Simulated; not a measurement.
Runs of the program on RbFe2As2. The structure is tetragonal, space group I4/mmm (No. 139). Conventional cell: a = 3.638 Å, b = 3.638 Å, c = 15.423 Å, α = 90.00°, β = 90.00°, γ = 90.00°. Rb (site symmetry 4/mmm) is surrounded by 8 As at 3.46 Å and 4 Rb at 3.64 Å. As (site symmetry 4mm) has 4 Fe at 2.38 Å as nearest neighbours. Fe (site symmetry -4m2) is surrounded by 4 As at 2.38 Å and 4 Fe at 2.57 Å. The cell is a database's computed one.

| cell | target pressure (GPa) | gap on the mesh (eV) | pressure (GPa) | moment (μB) |
| --- | --- | --- | --- | --- |
| relaxed | 0 | none | 0.0 | 1.46 |
| relaxed to 5 GPa | 5 | none | 5.0 | 1.53 |
| relaxed to 20 GPa | 20 | none | 20.0 | (a) |
| relaxed to 10 GPa | 10 | none | 10.0 | 1.53 |
| relaxed to 2 GPa | 2 | none | 2.0 | 1.51 |

Alike in all rows: task relaxation of cell and atoms; level PBEsol; potentials or basis built-in PAW; spin collinear, ferromagnetic start; k mesh 10 × 10 × 10; cutoff (eV) 420; smearing fermi-dirac 0.05 eV.

Fill in the values left out.

(a) 1.48.

Caveats: the plane-wave basis is chosen anew once the cell has moved, so the energies of steps on either side of that aren't comparable; only a ferromagnetic start was run, and an antiferromagnetic order may lie lower in energy; the PAW data sets come from PBE, with cores solved anew for the run's functional, which leaves a small shift of forces and pressure.

A k mesh can miss the band edges, and the runs leave out spin-orbit coupling on As, Rb.

A gap of «none» marks a metal or a gap under the smearing width.

Time and hardware: 5 timed runs behind this (PBEsol cell relaxation; inputs of 5 atoms) took 4.3 to 6.1 min of wall time each (median 5 min), on 2 threads of Arm Neoverse V2. Launch command: `dft run input.yaml --threads 2 --pin off --max-ram 5632MiB --backend cpu --events-out ev --progress --plain --runs-dir out`. The hosts were shared with other jobs. The program was a development build.
